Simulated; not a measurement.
Theory: DFT PBE, scalar-relativistic, plane waves, PAW. Settings: cutoff 420 eV, Γ-centred meshes spaced at most about 0.3 Å⁻¹, and about 0.25 Å⁻¹ or finer for metals (2π included), Gaussian smearing. Spin is collinear.

Temperature and zero-point effects are left out.

Two forms of FePt were relaxed alike.

A. (parallel moments up to 3.0 μB) Space group P4/mmm (No. 123), tetragonal, a = 2.729 Å, c = 3.766 Å. Fe is surrounded by 8 Pt at 2.70 Å and 4 Fe at 2.73 Å; Pt is surrounded by 8 Fe at 2.70 Å and 4 Pt at 2.73 Å.

B. (parallel moments up to 2.9 μB) Space group R-3m (No. 166), trigonal, a = 2.731 Å, c = 13.129 Å. Around Fe lie 6 Pt at 2.70 Å and 6 Fe at 2.73 Å; Pt has 6 Fe at 2.70 Å and 6 Pt at 2.73 Å.

Task: Which placement of the atoms is lower in energy, and by how much?

Result: A is lower, by 113 meV/atom. The two share one framework of sites and differ in which element sits where. A has the CuAu (L1_0) type, space group P4/mmm (No. 123), 14.0 Å³/atom and no gap on its mesh; B has the CuPt (L1_1) type, space group R-3m (No. 166), 14.1 Å³/atom and no gap. Counting all near atoms (those within 1.25 times the shortest distance at each site), A and B both have Fe 12, Pt 12. Origin: A, reached from a cell as deposited in COD, among other starts; B, invented. Shaken at random and relaxed again, A came back. Checks on A: no imaginary mode at Γ (other wave vectors untested).

Spin–orbit coupling, which can matter for Pt, is left out. The magnetic state reached may not be the lowest. Cells without such a test can be saddle points.
